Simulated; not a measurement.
# LuAs: a sweep of the PAW cutoff

Aim: hold LuAs and all else fixed and vary the PAW cutoff, to see how far energy and properties move.

Method: DFT, r2SCAN, PAW with the program's default frozen-core files, scalar-relativistic.

1 further run of the same task is left out (it didn't finish).

## Step 1: Starting point

The structure is cubic, space group Fm-3m (No. 225). Conventional cell: a = 5.676 Å, b = 5.676 Å, c = 5.676 Å, α = 90.00°, β = 90.00°, γ = 90.00°. Lu (site symmetry m-3m) has 6 As at 2.84 Å as nearest neighbours. As (site symmetry m-3m) has 6 Lu at 2.84 Å as nearest neighbours.

As a file:

```
CELL_PARAMETERS angstrom
0.00000 2.83819 2.83819
2.83819 0.00000 2.83819
2.83819 2.83819 0.00000
ATOMIC_POSITIONS crystal
Lu 0.50000 0.50000 0.50000
As 0.00000 0.00000 0.00000
```

Structure from a Materials Project entry, not relaxed further.

Atoms are numbered in the order of the input: Lu1, As2.

## Step 2: With PAW files, cutoff 150 eV

input.yaml reads:

```yaml
crystal:
  lattice:
    - [0.0, 2.838190747, 2.838190747]
    - [2.838190747, 0.0, 2.838190747]
    - [2.838190747, 2.838190747, 0.0]
  atoms:
    - { symbol: Lu, position: [0.5, 0.5, 0.5] }
    - { symbol: As, position: [0.0, 0.0, 0.0] }
kpoints:
  mp_grid: { grid: [10, 10, 10] }
scf:
  occupations: { method: fermi_dirac, width: 0.08 }
hamiltonian:
  xc: r2scan
  pseudopotentials: { kind: paw }
output:
  forces: true
  stress: true
  eigenvalues: true
  efg: { contact_densities: true }
basis:
  ecutwfc: 150
```

Started as:

```
dft run input.yaml --threads 1 --pin off --max-ram 2048MiB --backend cpu --events-out ev --progress --plain --runs-dir out
```

What it wrote (excerpt; [...] marks lines left out):

```text
Warning: basis.ecutwfc = 150 eV is below the records' recommended 500 eV, and the density's cutoff is lower with it unless basis.ecutrho_ratio is high enough to keep the records' density cutoff: compare with a run at a higher cutoff
Lu: output.efg is read without spin–orbit coupling, which moves field gradients at and beside such atoms by some per cent and up to a factor of two; PAW files take it under magnetization.noncollinear and magnetization.spin_orbit
[...]
Pseudopotentials: kind: paw
Pseudopotential: Lu, paw, valence charge 25, recommended cutoff 500 eV (meta_gga)
Pseudopotential: As, paw, valence charge 15, recommended cutoff 500 eV (meta_gga)
Functional definition: r2SCAN
[...]
Crystal: 2 atoms, lattice volume = 45.725 Å³
Basis set: ecut = 150 eV, 181 PW (Γ), exchange–correlation on 72×72×72 points (64 copies of the dense FFT grid, shifted against one another)
Bands: 24, of which v1, the nominal top of the filled ones, is band 20 counted from 1 (19 counted from 0)
Symmetry: 48 space group operations
Space group: Fm-3m (ITA 225), of the structure as read, at distance tolerance 3.6e-5 Å
k-points: 47 of 1000
[...]
SCF iter   1: F=—  HF=-19567.995107 eV  |F-HF|=—  |Δ(HF+E_count)|=         —  Δρ=1.71e-1  dr2=7.57e0  dr2_τ=1.15e0  ethr=1.77e-3  ⟨swp⟩=3.9  Hψ=3737  notcnv=0
[...]
SCF iter   8: F=-19545.098409 eV  HF=-19545.098409 eV  |F-HF|=1.29e-8  |Δ(HF+E_count)|=   2.48e-7  Δρ=6.35e-6  dr2=1.65e-8  dr2_τ=2.04e-10  ethr=2.50e-10  ⟨swp⟩=3.5  Hψ=3394  notcnv=0
[...]
SCF converged after 8 iterations
Free energy (F): -19545.098409 eV
[...]
E sigma→0 (E₀):  -19545.097448 eV
Entropy (-TS):   -0.001922 eV (-0.961 meV/atom)
Fermi energy:    13.150788 eV
[...]
--- Forces (eV/Å), atoms counted from 1 ---
  atom   1  Lu     0.00000000     0.00000000     0.00000000
  atom   2  As    -0.00000000     0.00000000     0.00000000
[...]
--- Stress (GPa, compression-positive) ---
       32.687437       0.000000      -0.000000
       -0.000000      32.687437       0.000000
       -0.000000      -0.000000      32.687437
  P = ⅓ Tr σ = 32.6874 GPa (326.874 kbar)
--- PAW observables at the nuclei: V_zz in 10²¹ V/m², potentials from the cell's mean, atoms counted from 1 ---
  atom   1  Lu V_zz =    -0.000000   η = 0.0000   by run symmetry: forbidden
            electrostatic potential = -13822.137086 V   contact ρ = none
  atom   2  As V_zz =    -0.000000   η = 0.0000   by run symmetry: forbidden
            electrostatic potential = -4493.822151 V   contact ρ = 235375.880530 e/Å³
--- Band table (eV; the first three rows and the last of 47) ---
  k-point 0: bands = ["-51.5338", "-30.6887", "-30.6887", "-30.4859", "-30.4859", "-30.4859", "-18.6179", "-18.6179", "-18.6179", "-9.5843", "-9.5843", "-9.5843", "-9.5341", "-9.5341", "-9.5341", "-9.3819", "0.7330", "13.3909", "13.3909", "13.3909", "14.8459", "14.8459", "14.8459", "15.6562"]
[...]
```

It took 5.1 s on 1 thread of Arm Neoverse V1, shared host; peak memory 0.38 GiB.

This run gives: pressure 32.69 GPa; no gap.

## Step 3: With PAW files, cutoff 250 eV

input.yaml, as its differences from that of step 2:

```diff
@@ -21,2 +21,2 @@
 basis:
-  ecutwfc: 150
+  ecutwfc: 250
```

Started as:

```
dft run input.yaml --threads 1 --pin off --max-ram 2048MiB --backend cpu --events-out ev --progress --plain --runs-dir out
```

What it wrote (excerpt; [...] marks lines left out):

```text
Warning: basis.ecutwfc = 250 eV is below the records' recommended 500 eV, and the density's cutoff is lower with it unless basis.ecutrho_ratio is high enough to keep the records' density cutoff: compare with a run at a higher cutoff
Lu: output.efg is read without spin–orbit coupling, which moves field gradients at and beside such atoms by some per cent and up to a factor of two; PAW files take it under magnetization.noncollinear and magnetization.spin_orbit
[...]
Pseudopotentials: kind: paw
Pseudopotential: Lu, paw, valence charge 25, recommended cutoff 500 eV (meta_gga)
Pseudopotential: As, paw, valence charge 15, recommended cutoff 500 eV (meta_gga)
Functional definition: r2SCAN
[...]
Crystal: 2 atoms, lattice volume = 45.725 Å³
Basis set: ecut = 250 eV, 411 PW (Γ), exchange–correlation on 96×96×96 points (64 copies of the dense FFT grid, shifted against one another)
Bands: 24, of which v1, the nominal top of the filled ones, is band 20 counted from 1 (19 counted from 0)
[...]
SCF converged after 7 iterations
Free energy (F): -19609.987571 eV
[...]
E sigma→0 (E₀):  -19609.985924 eV
Entropy (-TS):   -0.003294 eV (-1.647 meV/atom)
Fermi energy:    13.447404 eV
[...]
--- Forces (eV/Å), atoms counted from 1 ---
  atom   1  Lu     0.00000000     0.00000000     0.00000000
  atom   2  As    -0.00000000     0.00000000     0.00000000
[...]
--- Stress (GPa, compression-positive) ---
        0.509395      -0.000000       0.000000
        0.000000       0.509395       0.000000
        0.000000      -0.000000       0.509395
  P = ⅓ Tr σ = 0.5094 GPa (5.094 kbar)
--- PAW observables at the nuclei: V_zz in 10²¹ V/m², potentials from the cell's mean, atoms counted from 1 ---
  atom   1  Lu V_zz =    -0.000000   η = 0.0000   by run symmetry: forbidden
            electrostatic potential = -13866.159961 V   contact ρ = 6961546.876947 e/Å³
  atom   2  As V_zz =    -0.000000   η = 0.0000   by run symmetry: forbidden
            electrostatic potential = -4518.329986 V   contact ρ = 235283.305578 e/Å³
--- Band table (eV; the first three rows and the last of 47) ---
[... band rows left out ...]
[...]
```

It took 6.7 s on 1 thread of Arm Neoverse V1, shared host; peak memory 0.42 GiB.

Result: pressure 0.51 GPa; no gap.

## Step 4: With PAW files, cutoff 300 eV

input.yaml, as its differences from that of step 3:

```diff
@@ -21,2 +21,2 @@
 basis:
-  ecutwfc: 250
+  ecutwfc: 300
```

Started as:

```
dft run input.yaml --threads 1 --pin off --max-ram 2048MiB --backend cpu --events-out ev --progress --plain --runs-dir out
```

What it wrote (excerpt; [...] marks lines left out):

```text
Warning: basis.ecutwfc = 300 eV is below the records' recommended 500 eV, and the density's cutoff is lower with it unless basis.ecutrho_ratio is high enough to keep the records' density cutoff: compare with a run at a higher cutoff
Lu: output.efg is read without spin–orbit coupling, which moves field gradients at and beside such atoms by some per cent and up to a factor of two; PAW files take it under magnetization.noncollinear and magnetization.spin_orbit
[...]
Pseudopotentials: kind: paw
Pseudopotential: Lu, paw, valence charge 25, recommended cutoff 500 eV (meta_gga)
Pseudopotential: As, paw, valence charge 15, recommended cutoff 500 eV (meta_gga)
Functional definition: r2SCAN
[...]
Crystal: 2 atoms, lattice volume = 45.725 Å³
Basis set: ecut = 300 eV, 537 PW (Γ), exchange–correlation on 96×96×96 points (64 copies of the dense FFT grid, shifted against one another)
Bands: 24, of which v1, the nominal top of the filled ones, is band 20 counted from 1 (19 counted from 0)
[...]
SCF converged after 7 iterations
Free energy (F): -19611.559350 eV
[...]
E sigma→0 (E₀):  -19611.557622 eV
Entropy (-TS):   -0.003458 eV (-1.729 meV/atom)
Fermi energy:    13.482364 eV
[...]
--- Forces (eV/Å), atoms counted from 1 ---
  atom   1  Lu     0.00000000    -0.00000000    -0.00000000
  atom   2  As    -0.00000000    -0.00000000    -0.00000000
[...]
--- Stress (GPa, compression-positive) ---
        0.178729      -0.000000      -0.000000
        0.000000       0.178729       0.000000
        0.000000      -0.000000       0.178729
  P = ⅓ Tr σ = 0.1787 GPa (1.787 kbar)
--- PAW observables at the nuclei: V_zz in 10²¹ V/m², potentials from the cell's mean, atoms counted from 1 ---
  atom   1  Lu V_zz =    +0.000000   η = 0.0000   by run symmetry: forbidden
            electrostatic potential = -13869.652451 V   contact ρ = 6961532.272781 e/Å³
  atom   2  As V_zz =    -0.000000   η = 0.0000   by run symmetry: forbidden
            electrostatic potential = -4520.733341 V   contact ρ = 235281.965081 e/Å³
--- Band table (eV; the first three rows and the last of 47) ---
[... band rows left out ...]
[...]
```

Run time: 7 s. Hardware: 1 thread of Arm Neoverse V1, shared host; peak memory 0.43 GiB.

Read from it: pressure 0.18 GPa; no gap.

## Step 5: With PAW files, cutoff 350 eV

input.yaml, as its differences from that of step 4:

```diff
@@ -20,3 +20,7 @@
   efg: { contact_densities: true }
+  write_density: true
+  write_potential: true
+  elf: true
+  volumetric_format: npy
 basis:
-  ecutwfc: 300
+  ecutwfc: 350
```

Started as:

```
dft run input.yaml --threads 1 --pin off --max-ram 2048MiB --backend cpu --events-out ev --progress --plain --runs-dir out
```

What it wrote (excerpt; [...] marks lines left out):

```text
Warning: basis.ecutwfc = 350 eV is below the records' recommended 500 eV, and the density's cutoff is lower with it unless basis.ecutrho_ratio is high enough to keep the records' density cutoff: compare with a run at a higher cutoff
Lu: output.efg is read without spin–orbit coupling, which moves field gradients at and beside such atoms by some per cent and up to a factor of two; PAW files take it under magnetization.noncollinear and magnetization.spin_orbit
[...]
Pseudopotentials: kind: paw
Pseudopotential: Lu, paw, valence charge 25, recommended cutoff 500 eV (meta_gga)
Pseudopotential: As, paw, valence charge 15, recommended cutoff 500 eV (meta_gga)
Functional definition: r2SCAN
[...]
Crystal: 2 atoms, lattice volume = 45.725 Å³
Basis set: ecut = 350 eV, 645 PW (Γ), exchange–correlation on 100×100×100 points (64 copies of the dense FFT grid, shifted against one another)
Bands: 24, of which v1, the nominal top of the filled ones, is band 20 counted from 1 (19 counted from 0)
[...]
SCF converged after 7 iterations
Free energy (F): -19611.671149 eV
[...]
E sigma→0 (E₀):  -19611.669428 eV
Entropy (-TS):   -0.003443 eV (-1.721 meV/atom)
Fermi energy:    13.481766 eV
[...]
--- Forces (eV/Å), atoms counted from 1 ---
  atom   1  Lu     0.00000000    -0.00000000     0.00000000
  atom   2  As    -0.00000000     0.00000000     0.00000000
[...]
--- Stress (GPa, compression-positive) ---
        0.040450      -0.000000      -0.000000
        0.000000       0.040450       0.000000
        0.000000      -0.000000       0.040450
  P = ⅓ Tr σ = 0.0404 GPa (0.404 kbar)
--- PAW observables at the nuclei: V_zz in 10²¹ V/m², potentials from the cell's mean, atoms counted from 1 ---
  atom   1  Lu V_zz =    +0.000000   η = 0.0000   by run symmetry: forbidden
            electrostatic potential = -13869.925786 V   contact ρ = 6961531.903111 e/Å³
  atom   2  As V_zz =    +0.000000   η = 0.0000   by run symmetry: forbidden
            electrostatic potential = -4521.119862 V   contact ρ = 235281.935986 e/Å³
--- Band table (eV; the first three rows and the last of 47) ---
[... band rows left out ...]
[...]
```

It took 9.8 s on 1 thread of Arm Neoverse V1, shared host; peak memory 0.45 GiB.

This run gives: pressure 0.04 GPa; no gap.

## Step 6: With PAW files, cutoff 600 eV

input.yaml, as its differences from that of step 5:

```diff
@@ -25,2 +25,2 @@
 basis:
-  ecutwfc: 350
+  ecutwfc: 600
```

Started as:

```
dft run input.yaml --threads 1 --pin off --max-ram 2048MiB --backend cpu --events-out ev --progress --plain --runs-dir out
```

What it wrote (excerpt; [...] marks lines left out):

```text
Lu: output.efg is read without spin–orbit coupling, which moves field gradients at and beside such atoms by some per cent and up to a factor of two; PAW files take it under magnetization.noncollinear and magnetization.spin_orbit
[...]
Pseudopotentials: kind: paw
Pseudopotential: Lu, paw, valence charge 25, recommended cutoff 500 eV (meta_gga)
Pseudopotential: As, paw, valence charge 15, recommended cutoff 500 eV (meta_gga)
Functional definition: r2SCAN
[...]
Crystal: 2 atoms, lattice volume = 45.725 Å³
Basis set: ecut = 600 eV, 1471 PW (Γ), exchange–correlation on 144×144×144 points (64 copies of the dense FFT grid, shifted against one another)
Bands: 24, of which v1, the nominal top of the filled ones, is band 20 counted from 1 (19 counted from 0)
Symmetry: 48 space group operations
Space group: Fm-3m (ITA 225), of the structure as read, at distance tolerance 3.6e-5 Å
[...]
Free energy (F): -19611.690502 eV
[...]
E sigma→0 (E₀):  -19611.688783 eV
Entropy (-TS):   -0.003437 eV (-1.718 meV/atom)
Fermi energy:    13.480336 eV
[...]
--- Forces (eV/Å), atoms counted from 1 ---
  atom   1  Lu     0.00000000    -0.00000000     0.00000000
  atom   2  As    -0.00000000     0.00000000    -0.00000000
[...]
--- Stress (GPa, compression-positive) ---
       -0.002113      -0.000000       0.000000
       -0.000000      -0.002113      -0.000000
        0.000000       0.000000      -0.002113
  P = ⅓ Tr σ = -0.0021 GPa (-0.021 kbar)
--- PAW observables at the nuclei: V_zz in 10²¹ V/m², potentials from the cell's mean, atoms counted from 1 ---
  atom   1  Lu V_zz =    +0.000000   η = 0.0000   by run symmetry: forbidden
            electrostatic potential = -13869.765466 V   contact ρ = 6961531.591179 e/Å³
  atom   2  As V_zz =    +0.000000   η = 0.0000   by run symmetry: forbidden
            electrostatic potential = -4521.115564 V   contact ρ = 235281.916804 e/Å³
--- Band table (eV; the first three rows and the last of 47) ---
[... band rows left out ...]
[...]
```

Run time: 20 s. Hardware: 1 thread of Arm Neoverse V1, shared host; peak memory 0.62 GiB.

Read from it: pressure 0.00 GPa; no gap.

## Step 7: All runs together

| cutoff (eV) | energy from the last row (meV/atom) | pressure (GPa) | SCF cycles, all passes | time |
| --- | --- | --- | --- | --- |
| 150 | 33295.67 | 32.69 | 8 | 5.1 s |
| 250 | 851.43 | 0.51 | 7 | 6.7 s |
| 300 | 65.58 | 0.18 | 7 | 7 s |
| 350 | 9.68 | 0.04 | 7 | 9.8 s |
| 600 | 0.00 | 0.00 | 7 | 20 s |

Energies are those extrapolated to zero smearing.

## Step 8: What came out

| quantity | value |
| --- | --- |
| energy error of the loosest run (PAW) | 33295.7 meV/atom |
| within 1 meV/atom from | no run before the tightest |
| pressure, lowest to highest (PAW) | 0.00 to 32.69 GPa |

**Reading.** At the loosest setting in the table the energy misses the tightest run by 33295.7 meV/atom; even the run before the tightest is more than 1 meV/atom away, so the sweep hasn't shown convergence. The energy falls at every step, as a growing basis should make it. The pressure spans 32.69 GPa (PAW). The tightest run took 20 s against 5.1 s for the loosest. Spin-orbit coupling is left out, though the cell holds Lu; in elements this heavy it can shift bands and gaps by tenths of an eV.
